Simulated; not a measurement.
# Hf3N4 (I-43d): zone-centre phonons and dielectric response

Perturbation theory with PBEsol on the PBEsol cell, ground state and force constants on a 4×4×4 mesh. The values are computed, spin-unpolarised, and not measurements.

Space group I-43d (No. 220), cubic; a = 6.651 Å in the conventional setting, 10.51 Å³ an atom. Hf has 8 N at 2.21–2.40 Å; N has 6 Hf at 2.21–2.40 Å.

Space group I-43d (No. 220). a = 6.651 Å, b = 6.651 Å, c = 6.651 Å, α = 90.00°, β = 90.00°, γ = 90.00°
```json
{"atom": "Hf", "site": "12b", "symmetry": "-4..", "x": "0.7500", "y": "0.3750", "z": "0.5000"}
{"atom": "N", "site": "16c", "symmetry": ".3.", "x": "0.0697", "y": "0.5697", "z": "0.9303"}
```

Optical modes without the longitudinal term:
```tsv
ω (cm⁻¹)	degeneracy	IR intensity, summed over the level ((D/Å)²/amu)
100	3	0.12
116	2	0.00
146	3	0.00
191	1	0.00
220	3	25.97
220	3	0.00
343	1	0.00
346	3	502.55
418	3	66.11
424	3	0.00
497	3	0.00
520	3	1.36
590	1	0.00
621	2	0.00
666	3	0.00
679	2	0.00
```

The zone-centre optical frequencies run from 100 to 679 cm⁻¹, none imaginary (the rest of the zone wasn't tested). The long-range field leaves the highest mode where it is. By the program's warning the force constants, and with them frequencies and ε⁰, aren't converged on this mesh. Of the real levels 5 are infrared active, the strongest at 346 cm⁻¹.

The electronic dielectric tensor ε∞ is 11.67 in all directions. With the ions relaxed, ε⁰ is 36.4 in all directions. Born charges, averaged over directions: Hf +4.90, N -3.68 e. The program notes that the ground state's band table doesn't vouch for all the bands that the response reads.

For comparison, on the r2SCAN cell the mean ε∞ is 10.08 with r2SCAN (ground state on 4×4×4; least gap 1.36 eV in its run on 6×6×6 and the special points).

Spin-orbit coupling is left out.

Time and hardware: 7 timed runs behind this took 5.6 s to 1.7 min of wall time each (median 34 s), on one NVIDIA H100 GPU, with 2 threads of AMD EPYC 7R13 (Zen 3). For example: r2SCAN single point (14 atoms), 5.6 s; PBE band structure (14 atoms), 6.1 s; PBE relaxation (14 atoms), 23 s; r2SCAN relaxation (14 atoms), 34 s; PBEsol relaxation (14 atoms), 43 s; PBEsol phonon run, 1.7 min. This isn't a like-for-like benchmark. The hosts were shared, so the times are rough. The program was a development build.
